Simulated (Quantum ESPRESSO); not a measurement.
# ZrPbO3: zone-centre phonons under several settings

```
Pb Zr O
1.0
     4.20893    0.00000    0.00000
     0.00000    4.20893    0.00000
     0.00000    0.00000    4.20893
Pb Zr O
1 1 3
Cartesian
  2.1045 2.1045 2.1045
  0.0000 0.0000 0.0000
  0.0000 2.1045 0.0000
  0.0000 0.0000 2.1045
  2.1045 0.0000 0.0000
```

The cell is a database's computed one.

All runs used Quantum ESPRESSO 7.5; k mesh 2 × 2 × 2, shifted; relaxed cell; no spin polarisation; cutoff 1143 eV; occupations smeared at first, fixed for the response.

```tsv
level	potentials	volume (Å³/atom)	lowest optical mode without the field (cm⁻¹)	highest optical mode without the field (cm⁻¹)	sum of the Born charges (e)
LDA	PseudoDojo 0.4.1 SR LDA standard	13.87	110i	580	-0.40
PBE	PseudoDojo 0.4.1 SR PBE standard	14.66	101i	523	-0.18
PBEsol	PseudoDojo 0.4.1 SR PBEsol standard	14.20	105i	553	-0.32
WC	PseudoDojo 0.4.1 SR PBE standard	?	?	?	?
RPBE	PseudoDojo 0.4.1 SR PBE standard	14.95	100i	498	-0.07
vdW-DF-cx	PseudoDojo 0.4.1 SR PBE standard	14.29	100i	556	-0.26
```

Question: What stands in the row left open?

Answer: Volume 14.24 Å³/atom; lowest optical mode without the field 104i cm⁻¹; highest optical mode without the field 555 cm⁻¹; sum of the Born charges -0.33 e.

Values marked i are imaginary: the cell is unstable against those modes at that level, or the meshes are too thin.

Caveats: all runs use coarse meshes; some modes are imaginary; the potentials were made for another functional, which shifts forces and pressure (some runs).

For the row left open. Caveat: the k mesh is coarse (spacing up to 0.75 Å⁻¹), so the values aren't converged; the mesh is thin for the dielectric tensor, Born charges and intensities, which usually come out too large; the potentials were made for another functional, which shifts forces and pressure; some modes are imaginary; the Born charges break their sum rule by 0.33 e, a sign of too thin a mesh.

Wall-clock times: LDA phonon run, 2.4 min; PBEsol phonon run, 2.6 min; WC phonon run, 2.6 min; PBE phonon run, 2.7 min; RPBE phonon run, 3 min; vdW-DF-cx phonon run, 7.8 min. They ran on one thread of Arm Neoverse V2. Each time covers all that its run computed. The hosts were shared with other jobs.
